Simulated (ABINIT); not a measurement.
# TiSe (P6_3/mmc) in ABINIT: convergence with smearing width

Aim: find how far smearing width must go before the results for TiSe settle, at PBE. This setting moves, with any that are tied to it; all else stays.

Everything below comes from runs of ABINIT 10.8.3 (patched build). Logs are shortened: lines on timing, memory, paths and dates and some standing lists are left out, and cuts for length are marked. The log counts tension as positive stress, the text compression.

### Step 1. Starting point

It takes space group P6_3/mmc (No. 194, hexagonal). The conventional cell has a = 3.559 Å, b = 3.559 Å, c = 6.220 Å, α = 90.00°, β = 90.00°, γ = 120.00°. Se (site symmetry -6m2) is surrounded by 6 Ti at 2.58 Å. Ti (site symmetry -3m) is surrounded by 6 Se at 2.58 Å.

### Step 2. With smearing width 0.272 eV

File run.abi:

```
# Pseudopotentials
pp_dirpath "./"
pseudos "34_Se_16_1.9_2.1_pbe_n_v1.0.psp8, 22_Ti_12_2.0_2.8_pbe_n_v1.0.psp8"

# Structure
acell 3*1.0
rprim
     6.7255352775     0.0000000000     0.0000000000
    -3.3627676388     5.8244844045     0.0000000000
     0.0000000000     0.0000000000    11.7540964952
ntypat 2
znucl 34 22
natom 4
typat 1 1 2 2
xcart
     3.3627676391     1.9414948013     8.8155723714
    -0.0000000003     3.8829896032     2.9385241238
     0.0000000000     0.0000000000     5.8770482476
     0.0000000000     0.0000000000     0.0000000000

# Plane-wave basis
ecut 34.0

# k points
kptopt 1
ngkpt 6 6 4
nshiftk 1
shiftk 0.0 0.0 0.0

# Exchange and correlation
ixc 11

# Bands and occupations
nband 34
occopt 6
tsmear 0.272 eV

# SCF cycle
nstep 100
tolvrs 1.0e-10

# Output
iomode 3
prtwf 0
prtden 0
prteig 0
prtebands 0
enunit 1
prtvol 2
```

Potentials or basis: SPMS NC PBE v1.0.

Launch:

```sh
$ abinit run.abi > log 2>&1
```

Run time: 2.9 min. Hardware: 1 thread of Arm Neoverse V2, shared host; peak memory 0.11 GiB.

Results (log left out):

| Quantity | Value |
| --- | --- |
| Free energy | -9445.1533 eV |
| Pressure | 4.4 GPa |
| Band gap on the k mesh | none (metal or under the smearing width) |
| Valence electrons inside the program's atomic spheres | Se 13.33; Ti 9.58 |

### Step 3. With smearing width 0.2 eV

run.abi: that of step 2 with these lines changed.

```diff
@@ -35,3 +35,3 @@
 occopt 6
-tsmear 0.272 eV
+tsmear 0.2 eV
```

Potentials or basis: SPMS NC PBE v1.0.

Launch:

```sh
$ abinit run.abi > log 2>&1
```

It took 2.9 min on 1 thread of Arm Neoverse V2, shared host; peak memory 0.11 GiB.

Results (log left out):

```yaml
Free_energy: -9445.1506 eV
Pressure: 4.4 GPa
Band_gap_on_the_k_mesh: none (metal or under the smearing width)
Valence_electrons_inside_the_program's_atomic_spheres: Se 13.33; Ti 9.58
```

### Step 4. With smearing width 0.136 eV

run.abi: that of step 3 with these lines changed.

```diff
@@ -35,3 +35,3 @@
 occopt 6
-tsmear 0.2 eV
+tsmear 0.136 eV
```

Launch:

```sh
$ abinit run.abi > log 2>&1
```

It took 2.2 min on 1 thread of Arm Neoverse V2, shared host; peak memory 0.11 GiB.

Results (log left out):

```
Free energy                                           : -9445.1474 eV
Pressure                                              : 4.4 GPa
Band gap on the k mesh                                : none (metal or under the smearing width)
Valence electrons inside the program's atomic spheres : Se 13.33; Ti 9.58
```

### Step 5. With smearing width 0.1 eV

run.abi: that of step 4 with these lines changed.

```diff
@@ -35,3 +35,3 @@
 occopt 6
-tsmear 0.136 eV
+tsmear 0.1 eV
```

Launch:

```sh
$ abinit run.abi > log 2>&1
```

It took 2.2 min on 1 thread of Arm Neoverse V2, shared host; peak memory 0.11 GiB.

It converged, with:

* Free energy: -9445.1453 eV
* Pressure: 4.4 GPa
* Band gap on the k mesh: none (metal or under the smearing width)
* Valence electrons inside the program's atomic spheres: Se 13.33; Ti 9.58

### Step 6. With smearing width 0.05 eV

run.abi: that of step 5 with these lines changed.

```diff
@@ -35,3 +35,3 @@
 occopt 6
-tsmear 0.1 eV
+tsmear 0.05 eV
```

Potentials or basis: SPMS NC PBE v1.0.

Launch:

```sh
$ abinit run.abi > log 2>&1
```

Run time: 2 min. Hardware: 1 thread of Arm Neoverse V2, shared host; peak memory 0.11 GiB.

It converged, with:

```yaml
Free_energy: -9445.1426 eV
Pressure: 4.4 GPa
Band_gap_on_the_k_mesh: none (metal or under the smearing width)
Valence_electrons_inside_the_program's_atomic_spheres: Se 13.33; Ti 9.58
```

### Step 7. With smearing width 0.025 eV

run.abi: that of step 6 with these lines changed.

```diff
@@ -35,3 +35,3 @@
 occopt 6
-tsmear 0.05 eV
+tsmear 0.025 eV
```

Launch:

```sh
$ abinit run.abi > log 2>&1
```

Wall time 2.9 min (1 thread of Arm Neoverse V2, shared host); peak memory 0.11 GiB.

It converged, with:

```
Free energy                                           : -9445.1417 eV
Pressure                                              : 4.4 GPa
Band gap on the k mesh                                : none (metal or under the smearing width)
Valence electrons inside the program's atomic spheres : Se 13.33; Ti 9.58
```

### Step 8. With smearing width 0.01 eV

run.abi: that of step 7 with these lines changed.

```diff
@@ -35,3 +35,3 @@
 occopt 6
-tsmear 0.025 eV
+tsmear 0.01 eV
```

Potentials or basis: SPMS NC PBE v1.0.

Launch:

```sh
$ abinit run.abi > log 2>&1
```

run.abo:

```text
.Version 10.8.3 of ABINIT
 Symmetries : space group P6_3/m m c (#194); Bravais hP (primitive hexag.)
================================================================================
 Values of the parameters that define the memory need of the present run
     intxc =       0    ionmov =       0      iscf =       7    lmnmax =       6
     lnmax =       6     mgfft =      64  mpssoang =       3    mqgrid =    3086
     natom =       4  nloc_mem =       1    nspden =       1   nspinor =       1
    nsppol =       1      nsym =      24    n1xccc =    2501    ntypat =       2
    occopt =       6   xclevel =       2
       mpw =        4377          nfft =       82944          nkpt =          21
================================================================================
================================================================================

--------------------------------------------------------------------------------
------------- Echo of variables that govern the present computation ------------
--------------------------------------------------------------------------------
 -outvars: echo values of preprocessed input variables --------
            acell      1.0000000000E+00  1.0000000000E+00  1.0000000000E+00 Bohr
              amu      7.89600000E+01  4.78800000E+01
             ecut      3.40000000E+01 Hartree
           enunit           1
              ixc          11
         kptrlatt        6    0    0      0    6    0      0    0    4
          kptrlen      4.03532117E+01
            natom           4
            nband          34
            ngfft          36      36      64
             nkpt          21
            nstep         100
             nsym          24
           ntypat           2
           occopt           6
           prtden           0
        prtebands           0
           prteig           0
           prtvol           2
            prtwf           0
            rprim      6.7255352775E+00  0.0000000000E+00  0.0000000000E+00
                      -3.3627676388E+00  5.8244844045E+00  0.0000000000E+00
                       0.0000000000E+00  0.0000000000E+00  1.1754096495E+01
          spgroup         194
           tolvrs      1.00000000E-10
           tsmear      3.67493222E-04 Hartree
            typat      1  1  2  2
           xangst      1.7794999988E+00  1.0273948033E+00  4.6649999968E+00
                       8.8197519894E-12  2.0547896067E+00  1.5549999989E+00
                       2.6458882539E-11 -1.7109560491E-16  3.1099999979E+00
                       2.6458882539E-11 -1.7109560491E-16 -2.5895952032E-16
            xcart      3.3627676388E+00  1.9414948015E+00  8.8155723714E+00
                       1.6666915758E-11  3.8829896030E+00  2.9385241238E+00
                       5.0000041596E-11 -3.2332383462E-16  5.8770482476E+00
                       5.0000041596E-11 -3.2332383462E-16 -4.8936257110E-16
             xred      6.6666666667E-01  3.3333333333E-01  7.5000000000E-01
                       3.3333333334E-01  6.6666666667E-01  2.5000000000E-01
                       7.4343309286E-12 -5.5511151231E-17  5.0000000000E-01
                       7.4343309286E-12 -5.5511151231E-17 -4.1633363423E-17
            znucl       34.00000   22.00000

================================================================================

 chkinp: Checking input parameters for consistency.

================================================================================
== DATASET  1 ==================================================================

--- !DatasetInfo
iteration_state: {dtset: 1, }
[... 268 lines left out ...]
    4     -0.00000000000000    -0.00000000000000    -0.00000000000000
 frms,max,avg= 1.2447744E-28 3.0027111E-28   0.000E+00  0.000E+00  0.000E+00 h/b

 cartesian forces (eV/Angstrom) at end:
    1      0.00000000000000     0.00000000000000    -0.00000000000000
    2     -0.00000000000000     0.00000000000000    -0.00000000000000
    3     -0.00000000000000    -0.00000000000000    -0.00000000000000
    4     -0.00000000000000    -0.00000000000000    -0.00000000000000
 frms,max,avg= 6.4008874E-27 1.5440561E-26   0.000E+00  0.000E+00  0.000E+00 e/A
 length scales=  1.000000000000  1.000000000000  1.000000000000 bohr
              =  0.529177210544  0.529177210544  0.529177210544 angstroms
 Fermi (or HOMO) energy (eV) =   8.39888   Average Vxc (eV)= -11.96319
 Eigenvalues (   eV  ) for nkpt=  21  k points:
 kpt#   1, nband= 34, wtk=  0.00694, kpt=  0.0000  0.0000  0.0000 (reduced coord)
 -49.05477  -49.03430  -40.69429  -40.69429  -40.69390  -40.69390  -40.67813  -40.67770
 -40.66965  -40.66965  -40.66940  -40.66940  -25.41759  -25.32232  -25.32232  -25.29813
 -25.29813  -25.18483   -7.48447   -6.09096    0.75283    4.16421    4.16421    6.04148
   6.50499    6.69071    6.69071    7.93989    7.93989    7.97165    7.97165    9.56510
   9.56510   10.72266
 kpt#   2, nband= 34, wtk=  0.04167, kpt=  0.1667  0.0000  0.0000 (reduced coord)
 -49.05294  -49.03272  -40.69452  -40.69451  -40.69379  -40.69366  -40.67790  -40.67752
 -40.66944  -40.66943  -40.66920  -40.66897  -25.41011  -25.34739  -25.32802  -25.31900
 -25.30266  -25.18156   -7.18411   -6.03146    1.17313    3.63164    4.16553    4.56134
   5.11929    5.81211    6.73801    8.26498    8.40583    8.62259    8.89254    9.51869
   9.94114   10.71173
 kpt#   3, nband= 34, wtk=  0.04167, kpt=  0.3333  0.0000  0.0000 (reduced coord)
 -49.04927  -49.02955  -40.69485  -40.69467  -40.69370  -40.69349  -40.67746  -40.67720
 -40.66948  -40.66896  -40.66831  -40.66814  -25.39966  -25.39246  -25.36046  -25.33940
 -25.31172  -25.17500   -6.47048   -5.90460    2.02199    2.22848    2.91945    4.04192
   4.06229    5.12342    6.58215    8.41914    8.89064    9.16720    9.46131    9.53638
[... 94 lines left out ...]
 -25.28831  -25.28831   -6.32084   -6.32084    2.22875    2.22875    3.96866    3.96866
   4.35854    4.35854    7.84104    7.84104    8.45675    8.45675    9.71318    9.71318
  10.16426   10.16426
 kpt#  20, nband= 34, wtk=  0.08333, kpt=  0.3333  0.1667  0.5000 (reduced coord)
 -49.03772  -49.03772  -40.69451  -40.69451  -40.69393  -40.69393  -40.67709  -40.67709
 -40.66891  -40.66891  -40.66801  -40.66801  -25.38960  -25.38960  -25.34271  -25.34271
 -25.28040  -25.28040   -5.93140   -5.93140    1.71456    1.71456    3.64731    3.64731
   3.83872    3.83872    7.73739    7.73739    9.15577    9.15577    9.74265    9.74265
  10.23848   10.23848
 kpt#  21, nband= 34, wtk=  0.01389, kpt=  0.3333  0.3333  0.5000 (reduced coord)
 -49.03686  -49.03686  -40.69465  -40.69465  -40.69382  -40.69382  -40.67696  -40.67696
 -40.66835  -40.66835  -40.66833  -40.66833  -25.37439  -25.37439  -25.37174  -25.37174
 -25.27780  -25.27780   -5.79664   -5.79664    2.09504    2.09504    2.70936    2.70936
   3.71226    3.71226    8.10812    8.10812    9.18316    9.18316    9.85298    9.85298
   9.88675    9.88675
 Total charge density [el/Bohr^3]
)     Maximum=    1.8348E+00  at reduced coord.    0.7778    0.3611    0.7813
)Next maximum=    1.8348E+00  at reduced coord.    0.7778    0.3611    0.7188
)     Minimum=    7.8418E-03  at reduced coord.    0.6667    0.3333    0.2500
)Next minimum=    7.8418E-03  at reduced coord.    0.3333    0.6667    0.7500
   Integrated=    5.6000E+01

--- !EnergyTerms
iteration_state     : {dtset: 1, }
comment             : Components of total free energy in Hartree
kinetic             :  1.75229253134897E+02
hartree             :  7.56330705192297E+01
xc                  : -6.01019460166339E+01
Ewald energy        : -2.30980890561845E+02
psp_core            :  1.48747905003543E+01
local_psp           : -2.10488086067978E+02
non_local_psp       : -1.11268740254063E+02
internal            : -3.47102548746039E+02
'-kT*entropy'       :  1.73528121198076E-06
total_energy        : -3.47102547010758E+02
total_energy_eV     : -9.44514147367351E+03
band_energy         : -4.65600258314961E+01
...

 Cartesian components of stress tensor (hartree/bohr^3)
  sigma(1 1)= -1.23858651E-05  sigma(3 2)=  0.00000000E+00
  sigma(2 2)= -1.23858666E-05  sigma(3 1)=  0.00000000E+00
  sigma(3 3)= -4.14814255E-04  sigma(2 1)=  2.77212338E-13

-Cartesian components of stress tensor (GPa)         [Pressure=  4.3110E+00 GPa]
- sigma(1 1)= -3.64404733E-01  sigma(3 2)=  0.00000000E+00
- sigma(2 2)= -3.64404777E-01  sigma(3 1)=  0.00000000E+00
- sigma(3 3)= -1.22042567E+01  sigma(2 1)=  8.15586857E-09

== END DATASET(S) ==============================================================
================================================================================

 -outvars: echo values of variables after computation  --------
            acell      1.0000000000E+00  1.0000000000E+00  1.0000000000E+00 Bohr
           etotal     -3.4710254701E+02
            fcart      3.0027110617E-28  1.0401696239E-28 -0.0000000000E+00
                      -2.6023495868E-28  5.7787201322E-29 -0.0000000000E+00
                      -2.0018073745E-29 -8.0902081854E-29 -0.0000000000E+00
                      -2.0018073745E-29 -8.0902081854E-29 -0.0000000000E+00
            rprim      6.7255352775E+00  0.0000000000E+00  0.0000000000E+00
                      -3.3627676388E+00  5.8244844045E+00  0.0000000000E+00
                       0.0000000000E+00  0.0000000000E+00  1.1754096495E+01
           strten     -1.2385865113E-05 -1.2385866627E-05 -4.1481425503E-04
                       0.0000000000E+00  0.0000000000E+00  2.7721233808E-13
           xangst      1.7794999988E+00  1.0273948033E+00  4.6649999968E+00
                       8.8197519894E-12  2.0547896067E+00  1.5549999989E+00
                       2.6458882539E-11 -1.7109560491E-16  3.1099999979E+00
                       2.6458882539E-11 -1.7109560491E-16 -2.5895952032E-16
             xred      6.6666666667E-01  3.3333333333E-01  7.5000000000E-01
                       3.3333333334E-01  6.6666666667E-01  2.5000000000E-01
                       7.4343309286E-12 -5.5511151231E-17  5.0000000000E-01
                       7.4343309286E-12 -5.5511151231E-17 -4.1633363423E-17
 Calculation completed.
```

It took 3 min on 1 thread of Arm Neoverse V2, shared host; peak memory 0.11 GiB.

Results:

```yaml
Free_energy: -9445.1415 eV
Pressure: 4.3 GPa
Band_gap_on_the_k_mesh: none (metal or under the smearing width)
Valence_electrons_inside_the_program's_atomic_spheres: Se 13.33; Ti 9.58
```

### Step 9. Summary

```tsv
smearing width	energy less the tightest run (meV/atom)	pressure (GPa)	SCF cycles	CPU time (s)	peak memory (GiB)
0.272 eV	-2.96	4.41	23	170	0.11
0.2 eV	-2.29	4.42	24	180	0.11
0.136 eV	-1.48	4.42	17	130	0.11
0.1 eV	-0.96	4.41	17	130	0.11
0.05 eV	-0.29	4.38	16	120	0.11
0.025 eV	-0.06	4.35	24	170	0.11
0.01 eV	0.00	4.31	24	180	0.11
```

Against the tightest run, the energy stays within 1 meV/atom from 0.1 eV on; the pressure stays within 0.1 GPa from 0.1 eV on. Narrower smearing needs a denser k mesh, so at a fixed mesh the narrowest width isn't the most accurate. The tightest run that finished is the yardstick and may itself not be fully converged.
